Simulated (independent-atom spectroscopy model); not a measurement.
k-ratios are calculated against notional pure-element standards by Monte Carlo with 8000 tracks; absorption is included, secondary fluorescence is not, and H to Be give no line.

Question: At 25 keV and take-off angle 40° a compound of density 7.406 g/cm³ gives the k-ratios Sm Lα 0.498, Ga Kα 0.475. It holds only these elements. What is its simplest formula?

Answer: The composition follows by iterating the matrix correction: SmGa₂, with mass fractions Sm 51.9 %, Ga 48.1 %. The matrix corrections, mass fraction over k-ratio, are Sm 1.04, Ga 1.01; the escaping fractions of the generated X-rays are Sm 0.89, Ga 0.92.

Run: 1.0 s of CPU time on 1 thread of Intel(R) Xeon(R) Processor @ 2.60GHz (shared host), peak memory 0.87 GiB. The time includes the standards where they had not yet been cached.
